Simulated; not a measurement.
PbClF (Matlockite):

```
CELL_PARAMETERS angstrom
4.10600 0.00000 0.00000
0.00000 4.10600 0.00000
0.00000 0.00000 7.23000
ATOMIC_POSITIONS crystal
Pb 0.50000 0.00000 0.80000
Pb 0.00000 0.50000 0.20000
Cl 0.50000 0.00000 0.35000
Cl 0.00000 0.50000 0.65000
F 0.50000 0.50000 0.00000
F 0.00000 0.00000 0.00000
```

* Program: an electronic-structure code
* Task: single point
* Functional: PBE
* Potentials or basis: built-in PAW
* Cutoff: 420 eV (not typed: the program's choice for these potentials)
* k mesh: 7 × 7 × 4
* Occupations: fermi-dirac, width 0.05 eV
* Spin: no spin polarisation

On this cell: pressure 2.9 GPa; largest force 0.530 eV/Å; band gap on the k mesh 3.37 eV, direct.

The same run follows on a disturbed copy (atoms moved at random, drawn with an rms of 0.05 Å):

```
CELL_PARAMETERS angstrom
4.10600 0.00000 0.00000
0.00000 4.10600 0.00000
0.00000 0.00000 7.23000
ATOMIC_POSITIONS crystal
Pb 0.48794 0.99701 0.80124
Pb 0.00636 0.48896 0.20008
Cl 0.49800 0.99058 0.35414
Cl 0.00845 0.49443 0.64976
F 0.49678 0.49409 0.99743
F 0.99638 0.99831 0.99917
```

Q: What does the disturbed cell give?

A: The energy moves by +2.3 meV/atom; pressure 3.0 GPa; largest force 0.652 eV/Å; band gap on the k mesh 3.37 eV, direct.

Forces on the atoms (eV/Å):
```
Pb   0.081 -0.021 -0.647
Pb  -0.070  0.049  0.546
Cl   0.024  0.033 -0.087
Cl  -0.084 -0.005 -0.045
F    0.028  0.020  0.144
F    0.021 -0.075  0.089
```

Stress tensor (GPa, compression positive):
```
 2.86  0.00 -0.17
 0.00  2.92  0.16
-0.17  0.16  3.23
```

Caveats: odd divisions of the mesh miss points on the zone boundary, where band edges often lie, so the gap on the mesh can be too wide; spin-orbit coupling is left out, which as a rule narrows the gap of such compounds by several tenths of an eV.

A k mesh can miss the band edges.

Of two timed runs behind this (PBE single point; inputs of 6 atoms), the shorter took 5.2 s of wall time and the longer 19 s, on 2 threads of Intel Xeon at 2.7 GHz. Launch command: `dft run input.yaml --threads 2 --pin off --max-ram 5120MiB --backend cpu --events-out ev --progress --plain --runs-dir out`. The hosts were shared, and the program was a development build.
